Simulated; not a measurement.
The system is ReSe2.

```
Re Se
1.0
     6.60650    0.00000    0.00000
    -3.25054    5.88107    0.00000
    -1.73319   -1.20207    6.38798
Re Se
4 8
Direct
  0.25260 0.69730 0.50570
  0.74740 0.30270 0.49430
  0.69620 0.69800 0.50630
  0.30380 0.30200 0.49370
  0.01070 0.87790 0.29110
  0.98930 0.12210 0.70890
  0.01700 0.63800 0.77800
  0.98300 0.36200 0.22200
  0.51250 0.64000 0.77720
  0.48750 0.36000 0.22280
  0.51070 0.87790 0.29110
  0.48930 0.12210 0.70890
```

| Property | Result |
| --- | --- |
| Program | unnamed code |
| Task | relaxation of cell and atoms |
| Functional | LDA |
| Potentials or basis | built-in PAW |
| Cutoff | 420 eV (not typed: the program's choice for these potentials) |
| k mesh | 5 × 5 × 4 |
| Occupations | fermi-dirac, width 0.05 eV |
| Spin | no spin polarisation |

At the start: volume 20.68 Å³/atom.

**Question.** How do energy, volume and symmetry change on relaxing?

**Answer.** It ends after 8 steps and the volume is 20.18 Å³/atom (-2.4 %); space group P-1 (No. 2, to 0.05 Å).

Step by step:
| step | energy change (eV) | largest force (eV/Å) | volume (Å³) |
| --- | --- | --- | --- |
| 1 | 0.0000 | 2.2815 | 248.19 |
| 2 | -1.0167 | 1.2738 | 238.81 |
| 3 | -1.1567 | 0.2122 | 244.40 |
| 4 | -1.1673 | 0.1607 | 242.76 |
| 5 | -1.1711 | 0.0467 | 241.70 |
| 6 | -1.1716 | 0.0254 | 242.09 |
| 7 | -1.1717 | 0.0046 | 242.18 |
| 8 | -1.1701 | 0.0045 | 242.18 |

Final structure:
```
CELL_PARAMETERS angstrom
6.53773 -0.06635 0.06149
-3.27577 5.86460 -0.22883
-1.64362 -1.39032 6.38484
ATOMIC_POSITIONS crystal
Re 0.25231 0.68371 0.50943
Re 0.74769 0.31629 0.49057
Re 0.69752 0.70964 0.50274
Re 0.30248 0.29036 0.49726
Se 0.01346 0.84907 0.30572
Se 0.98654 0.15093 0.69428
Se 0.02246 0.68127 0.76183
Se 0.97754 0.31873 0.23817
Se 0.52645 0.63951 0.79529
Se 0.47355 0.36049 0.20471
Se 0.49614 0.87596 0.27768
Se 0.50386 0.12404 0.72232
```

Caveat: the plane-wave basis is chosen anew once the cell has moved, so the energies of steps on either side of that aren't comparable; the PAW data sets come from PBE, with cores solved anew for the run's functional, which leaves a small shift of forces and pressure.

Time and hardware: the LDA cell relaxation behind this (12 atoms in its input) took 6.5 min of wall time on 2 threads of Arm Neoverse V2, with a peak memory of 1.2 GiB. Command: `dft run input.yaml --threads 2 --pin off --max-ram 5120MiB --backend cpu --events-out ev --progress --plain --runs-dir out`. The host was shared, and the program was a development build.
